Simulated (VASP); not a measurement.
# Sr3SnO (Pm-3m) in VASP: notebook

One crystal, Sr3SnO, is run at these levels: PBE; tasks: single point, relaxation of cell and atoms.

All numbers are computed with VASP 6.6.1; they aren't measurements. Logs are shortened: lines on timing, memory, paths and dates and some standing lists are left out, and cuts for length are marked.

## 1. The structure

The structure is cubic, space group Pm-3m (No. 221). Conventional cell: a = 5.120 Å, b = 5.120 Å, c = 5.120 Å, α = 90.00°, β = 90.00°, γ = 90.00°. Sn (site symmetry m-3m) is surrounded by 12 Sr at 3.62 Å. Around Sr (site symmetry 4/mmm) lie 2 O at 2.56 Å. O (site symmetry m-3m) has 6 Sr at 2.56 Å as nearest neighbours.

## 2. Single point, PBE

Contents of INCAR:

```
SYSTEM = Sr3SnO
ALGO = Normal ; EDIFF = 1E-6
ENCUT = 520 ; GGA = PE
ISIF = 2 ; ISMEAR = 0
LASPH = .True. ; LCHARG = .True.
LELF = .True. ; LREAL = .False.
LVHAR = .True. ; LWAVE = .False.
NBANDS = 33 ; NELM = 60
PREC = Accurate ; SIGMA = 0.015
```

Contents of KPOINTS:

```
k-points
0
Gamma
  5 5 5
  0 0 0
```

Contents of POSCAR:

```
Sr3SnO
1.0
    5.1200000000      0.0000000000      0.0000000000
    0.0000000000      5.1200000000      0.0000000000
    0.0000000000      0.0000000000      5.1200000000
Sn Sr O
1 3 1
Direct
    0.0000000000      0.0000000000      0.0000000000
    0.5000000000      0.5000000000      0.0000000000
    0.5000000000      0.0000000000      0.5000000000
    0.0000000000      0.5000000000      0.5000000000
    0.5000000000      0.5000000000      0.5000000000
```

Potentials or basis: VASP PAW PBE potentials, release 64 (Sn_d, Sr_sv, O).

The run is started by

```sh
$ cat potpaw_PBE.64/Sn_d/POTCAR potpaw_PBE.64/Sr_sv/POTCAR potpaw_PBE.64/O/POTCAR > POTCAR
$ mpirun -np 1 vasp_std > vasp.out
```

OUTCAR:

```text
SYSTEM = Sr3SnO
   EDIFF = 1E-6
   ENCUT = 520
   GGA = PE
   ISIF = 2
   ISMEAR = 0
   LASPH = .True.
   LREAL = .False.
   NELM = 60
   PREC = Accurate

 ion  position               nearest neighbor table
   1  0.000  0.000  0.000-   2 3.62   3 3.62   4 3.62   3 3.62   4 3.62   2 3.62   4 3.62   4 3.62
                             2 3.62   3 3.62   3 3.62   2 3.62
   2  0.500  0.500  0.000-   5 2.56   5 2.56   4 3.62   1 3.62   3 3.62   4 3.62   3 3.62   1 3.62
                             3 3.62   3 3.62   1 3.62   4 3.62   4 3.62   1 3.62
   3  0.500  0.000  0.500-   5 2.56   5 2.56   4 3.62   1 3.62   1 3.62   2 3.62   2 3.62   4 3.62
                             2 3.62   2 3.62   1 3.62   4 3.62   1 3.62   4 3.62
   4  0.000  0.500  0.500-   5 2.56   5 2.56   3 3.62   1 3.62   1 3.62   2 3.62   1 3.62   3 3.62
                             1 3.62   2 3.62   3 3.62   2 3.62   2 3.62   3 3.62
   5  0.500  0.500  0.500-   2 2.56   3 2.56   4 2.56   2 2.56   3 2.56   4 2.56

  LATTYP: Found a simple cubic cell.
 ALAT       =     5.1200000000

  Lattice vectors:

 A1 = (   5.1200000000,   0.0000000000,   0.0000000000)
 A2 = (   0.0000000000,   5.1200000000,   0.0000000000)
 A3 = (   0.0000000000,   0.0000000000,   5.1200000000)

Analysis of symmetry for initial positions (statically):
=====================================================================
 Subroutine PRICEL returns:
 Original cell was already a primitive cell.

 Routine SETGRP: Setting up the symmetry group for a
 simple cubic supercell.

 Subroutine GETGRP returns: Found 48 space group operations
 (whereof 48 operations were pure point group operations)
 out of a pool of 48 trial point group operations.

The static configuration has the point symmetry O_h .

Analysis of symmetry for dynamics (positions and initial velocities):
=====================================================================
 Subroutine PRICEL returns:
 Original cell was already a primitive cell.

 Routine SETGRP: Setting up the symmetry group for a
 simple cubic supercell.

 Subroutine GETGRP returns: Found 48 space group operations
 (whereof 48 operations were pure point group operations)
 out of a pool of 48 trial point group operations.

The dynamic configuration has the point symmetry O_h .

 Subroutine INISYM returns: Found 48 space group operations
 (whereof 48 operations are pure point group operations),
 and found     1 'primitive' translations

----------------------------------------------------------------------------------------

                                     Primitive cell

  volume of cell :     134.2177

  direct lattice vectors                    reciprocal lattice vectors
     5.120000000  0.000000000  0.000000000     0.195312500  0.000000000  0.000000000
     0.000000000  5.120000000  0.000000000     0.000000000  0.195312500  0.000000000
     0.000000000  0.000000000  5.120000000     0.000000000  0.000000000  0.195312500

  length of vectors
     5.120000000  5.120000000  5.120000000     0.195312500  0.195312500  0.195312500

  position of ions in fractional coordinates (direct lattice)
     0.000000000  0.000000000  0.000000000
     0.500000000  0.500000000  0.000000000
     0.500000000  0.000000000  0.500000000
     0.000000000  0.500000000  0.500000000
     0.500000000  0.500000000  0.500000000

  ion indices of the primitive-cell ions
   primitive index   ion index
                 1           1
                 2           2
                 3           3
                 4           4
                 5           5

----------------------------------------------------------------------------------------

 KPOINTS: k-points

Automatic generation of k-mesh.
 Grid dimensions read from file:
 generate k-points for:    5    5    5

 Generating k-lattice:

  Cartesian coordinates                     Fractional coordinates (reciprocal lattice)
     0.039062500  0.000000000  0.000000000     0.200000000  0.000000000  0.000000000
     0.000000000  0.039062500  0.000000000     0.000000000  0.200000000  0.000000000
     0.000000000  0.000000000  0.039062500     0.000000000  0.000000000  0.200000000

  Length of vectors
     0.039062500  0.039062500  0.039062500

  Shift w.r.t. Gamma in fractional coordinates (k-lattice)
     0.000000000  0.000000000  0.000000000

 Subroutine IBZKPT returns following result:
 ===========================================

 Found     10 irreducible k-points:

 Following reciprocal coordinates:
            Coordinates               Weight
  0.000000  0.000000  0.000000      1.000000
  0.200000  0.000000  0.000000      6.000000
  0.400000  0.000000  0.000000      6.000000
  0.200000  0.200000  0.000000     12.000000
  0.400000  0.200000  0.000000     24.000000
  0.400000  0.400000  0.000000     12.000000
  0.200000  0.200000  0.200000      8.000000
  0.400000  0.200000  0.200000     24.000000
  0.400000  0.400000  0.200000     24.000000
  0.400000  0.400000  0.400000      8.000000
   k-points           NKPTS =     10   k-points in BZ     NKDIM =     10   number of bands    NBANDS=     33
   number of dos      NEDOS =    301   number of ions     NIONS =      5
   total plane-waves  NPLWV =  64000
   dimension x,y,z NGX =    40 NGY =   40 NGZ =   40
   dimension x,y,z NGXF=    80 NGYF=   80 NGZF=   80
   ions per type =               1   3   1
   NGX,Y,Z   is equivalent  to a cutoff of  12.99, 12.99, 12.99 a.u.
   NGXF,Y,Z  is equivalent  to a cutoff of  25.98, 25.98, 25.98 a.u.
 SYSTEM =  Sr3SnO
   PREC   = accura    normal or accurate (medium, high low for compatibility)
   ISTART =      0    job   : 0-new  1-cont  2-samecut
   ICHARG =      2    charge: 1-file 2-atom 10-const
   ISPIN  =      1    spin polarized calculation?
   LNONCOLLINEAR =      F non collinear calculations
   LSORBIT =      F    spin-orbit coupling
   LASPH  =      T    aspherical Exc in radial PAW
   ENCUT  =  520.0 eV  38.22 Ry    6.18 a.u.   9.52  9.52  9.52*2*pi/ulx,y,z
   NELM   =     60;   NELMIN=  2; NELMDL= -5     # of ELM steps
   EDIFF  = 0.1E-05   stopping-criterion for ELM
   LREAL  =      F    real-space projection
   EDIFFG = 0.1E-04   stopping-criterion for IOM
   NSW    =      0    number of steps for IOM
   IBRION =     -1    ionic relax: 0-MD 1-quasi-New 2-CG
   NFREE  =      0    steps in history (QN), initial steepest desc. (CG)
   ISIF   =      2    stress and relaxation
   ISYM   =      2    0-nonsym 1-usesym 2-fastsym
   POTIM  = 0.5000    time-step for ionic-motion
   TEBEG  =    0.0;   TEEND  =   0.0 temperature during run
   PSTRESS=    0.0 pullay stress
   NELECT =      50.0000    total number of electrons
   NUPDOWN=      -1.0000    fix difference up-down
   EMIN   =  10.00;   EMAX   =-10.00  energy-range for DOS
   EFERMI =   0.00;   METHOD = LEGACY
   ISMEAR =     0;   SIGMA  =   0.01  broadening in eV -4-tet -1-fermi 0-gaus
   EFERMI_NEDOS =   21; number of points for ismear=-14 and -15
   IALGO  =     38    algorithm
   IMIX   =      4    mixing-type and parameters
     AMIX     =   0.40;   BMIX     =  1.00
     AMIX_MAG =   1.60;   BMIX_MAG =  1.00
  volume/ion in A,a.u.               =      26.84       181.15
  Fermi-wavevector in a.u.,A,eV,Ry     =   1.177954  2.226010 18.879102  1.387575
  Thomas-Fermi vector in A             =   2.314291
   LORBIT       =      0    0 simple, 1 ext, 2 COOP (PROOUT), +10 PAW based schemes
   GGA     = PE    functional components
   LHFCALC =     F    Hartree Fock is set to
   AEXX    =    0.0000 exact exchange contribution
   IVDW    =     0    specifies the selected vdW correction
   LEPSILON=     F    determine dielectric tensor
   LRPA    =     F    only Hartree local field effects (RPA)
 non-spin polarized calculation
 Gauss-broadening in eV      SIGMA  =   0.01
  energy-cutoff  :      520.00
  volume of cell :      134.22
 maximum number of plane-waves:      3695
 NGX is ok and might be reduce to    40
   NGX = 19   NGY = 19   NGZ = 19

 number of electron      50.0000010 magnetization

 Free energy of the ion-electron system (eV)
  ---------------------------------------------------
  ext. energy  EPLUGINS =         0.00000000
  ---------------------------------------------------
  free energy    TOTEN  =       -21.22406524 eV

  energy without entropy =      -21.22388013  energy(sigma->0) =      -21.22397269

 E-fermi :   4.5384     XC(G=0):  -9.3469

 val. band max:        4.2736872548   @ k =   0.0000   0.0000   0.0000
 cond. band min:       4.5429218394   @ k =   0.0000   0.0000   0.0000
 fundamental gap:      0.2692345847
 Fermi energy:         4.5383532867

 k-point     1 :       0.0000    0.0000    0.0000
  band No.  band energies     occupation
      1     -31.4950      2.00000
      2     -31.3680      2.00000
      3     -31.3680      2.00000
      4     -16.0168      2.00000
      5     -16.0168      2.00000
      6     -16.0168      2.00000
[... 25 lines left out ...]
     32       8.4739      0.00000
     33       8.5819      0.00000

 k-point     2 :       0.2000    0.0000    0.0000
  band No.  band energies     occupation
      1     -31.4842      2.00000
      2     -31.3783      2.00000
      3     -31.3678      2.00000
      4     -16.0184      2.00000
      5     -16.0184      2.00000
      6     -16.0168      2.00000
[... 25 lines left out ...]
     32       8.0317      0.00000
     33       8.7721      0.00000
[... 250 lines left out ...]
     32       8.0126      0.00000
     33       8.2509      0.00000

 k-point    10 :       0.4000    0.4000    0.4000
  band No.  band energies     occupation
      1     -31.4165      2.00000
      2     -31.4043      2.00000
      3     -31.4043      2.00000
      4     -16.0181      2.00000
      5     -16.0177      2.00000
      6     -16.0177      2.00000
[... 25 lines left out ...]
     32       8.0706      0.00000
     33       9.0053      0.00000

------------------------ aborting loop because EDIFF is reached ----------------------------------------

  FORCE on cell =-STRESS in cart. coord.  units (eV):
  Direction    XX          YY          ZZ          XY          YZ          ZX
  --------------------------------------------------------------------------------------
  -------------------------------------------------------------------------------------
  Total        1.3801517      1.3801517      1.3801517      0.0000000     -0.0000000      0.0000000
  in kB       16.4750796     16.4750796     16.4750796      0.0000000     -0.0000000      0.0000000
  external PRESSURE =      16.4750796 kB  Pullay stress =       0.0000000 kB

 VOLUME and BASIS-vectors are now :
 -----------------------------------------------------------------------------
  energy-cutoff  :      520.00
  volume of cell :      134.22
      direct lattice vectors                 reciprocal lattice vectors
     5.120000000  0.000000000  0.000000000     0.195312500  0.000000000  0.000000000
     0.000000000  5.120000000  0.000000000     0.000000000  0.195312500  0.000000000
     0.000000000  0.000000000  5.120000000     0.000000000  0.000000000  0.195312500

 POSITION                                       TOTAL-FORCE (eV/Angst)
 -----------------------------------------------------------------------------------
      0.00000      0.00000      0.00000         0.000000      0.000000      0.000000
      2.56000      2.56000      0.00000         0.000000      0.000000      0.000000
      2.56000      0.00000      2.56000         0.000000      0.000000      0.000000
      0.00000      2.56000      2.56000         0.000000      0.000000      0.000000
      2.56000      2.56000      2.56000         0.000000      0.000000      0.000000
 -----------------------------------------------------------------------------------
    total drift:                               -0.000000      0.000000     -0.000000

  FREE ENERGIE OF THE ION-ELECTRON SYSTEM (eV)
  ---------------------------------------------------
  free  energy   TOTEN  =       -21.2240652429 eV

  energy  without entropy=      -21.2238801281  energy(sigma->0) =      -21.22397269
```

Run time: 47 s. Hardware: 1 thread of Intel Xeon Platinum 8488C (Sapphire Rapids), shared host; peak memory 0.25 GiB.

What came out:

| Property | Result |
| --- | --- |
| Free energy | -21.2241 eV |
| Pressure | 1.6 GPa |
| Band gap on the k mesh | none (metal or under the smearing width) |

Levels at points of the mesh, in eV from the Fermi level:
| k point | band 23 | band 24 | band 25 | band 26 | band 27 | band 28 |
| --- | --- | --- | --- | --- | --- | --- |
| (0.00, 0.00, 0.00) | -0.26 | -0.26 | 0.00 | 0.00 | 0.00 | 0.50 |

## 3. Relaxation of cell and atoms, PBE

Contents of INCAR:

```
SYSTEM = Sr3SnO
ALGO = Normal ; EDIFF = 1E-6
EDIFFG = -0.01 ; ENCUT = 480
GGA = PE ; IBRION = 2
ISIF = 3 ; ISMEAR = -1
LASPH = .TRUE. ; LCHARG = .FALSE.
LREAL = .FALSE. ; LWAVE = .FALSE.
NELM = 100 ; NSW = 40
PREC = Accurate ; SIGMA = 0.05
```

Contents of KPOINTS:

```
k-points
0
G
  5 5 5
  0 0 0
```

POSCAR is that of step 2.

Potentials or basis: VASP PAW PBE potentials, release 64 (Sn_d, Sr_sv, O_s).

The run is started by

```sh
$ cat potpaw_PBE.64/Sn_d/POTCAR potpaw_PBE.64/Sr_sv/POTCAR potpaw_PBE.64/O_s/POTCAR > POTCAR
$ mpirun -np 1 vasp_std > vasp.out
```

Wall time 2.8 min (1 thread of Intel Xeon Platinum 8488C (Sapphire Rapids), shared host); peak memory 0.26 GiB.

Results (log left out):

* Free energy: -21.2503 eV
* Relaxed volume: 27.76 Å³/atom
* Relaxed cell: a = 5.178 Å, b = 5.178 Å, c = 5.178 Å, α = 90.00°, β = 90.00°, γ = 90.00°
* Space group after relaxing (to 0.05 Å): Pm-3m (No. 221)
* Energy gained by relaxing: 4.5 meV/atom
* Ionic steps: 3
* Pressure after relaxing: 0.0 GPa
* Band gap on the k mesh: none (metal or under the smearing width)

The path:
```csv
step,energy change (eV),largest force (eV/Å),pressure (GPa),volume (Å³)
1,0.0000,0.0000,1.61,134.22
2,-0.0218,0.0000,-0.23,139.54
3,-0.0223,0.0000,0.00,138.80
```

Final structure:
```xyz
5
Lattice="5.1777 0.0000 0.0000 0.0000 5.1777 0.0000 0.0000 0.0000 5.1777" Properties=species:S:1:pos:R:3 pbc="T T T"
Sn    0.0000    0.0000    0.0000
Sr    2.5888    2.5888    0.0000
Sr    2.5888    0.0000    2.5888
Sr    0.0000    2.5888    2.5888
O     2.5888    2.5888    2.5888
```

Levels at points of the mesh, in eV from the Fermi level:
| k point | band 21 | band 22 | band 23 | band 24 | band 25 | band 26 | band 27 | band 28 | band 29 | band 30 |
| --- | --- | --- | --- | --- | --- | --- | --- | --- | --- | --- |
| (0.00, 0.00, 0.00) | -3.48 | -3.48 | -0.16 | -0.16 | 0.05 | 0.05 | 0.05 | 0.61 | 0.61 | 0.61 |

PBE usually gives volumes a little too large and moduli too small. Zero-point motion and thermal expansion aren't in these numbers.

## 4. The reference run

An earlier run on the cell as given: functional PBE; potentials or basis VASP PAW PBE potentials, release 64 (Sn_d, Sr_sv, O); cutoff 520 eV; k mesh 5 × 5 × 5; occupations fermi-dirac, width 0.05 eV; no spin polarisation.

- Pressure: 1.6 GPa
- Band gap on the k mesh: none (metal or under the smearing width)

## 5. The runs side by side

| task | potentials or basis | cell | cutoff (eV) | smearing | gap on the mesh (eV) | pressure (GPa) |
| --- | --- | --- | --- | --- | --- | --- |
| single point | VASP PAW PBE potentials, release 64 (Sn_d, Sr_sv, O) | as given | 520 | gaussian 0.015 eV | none | 1.6 |
| relaxation of cell and atoms | VASP PAW PBE potentials, release 64 (Sn_d, Sr_sv, O_s) | relaxed | 480 | fermi-dirac 0.05 eV | none | 0.0 |
| single point | VASP PAW PBE potentials, release 64 (Sn_d, Sr_sv, O) | as given | 520 | fermi-dirac 0.05 eV | none | 1.6 |

Alike in all rows: level PBE; no spin polarisation; k mesh 5 × 5 × 5.

Absolute energies hang on the potentials; compare differences alone.
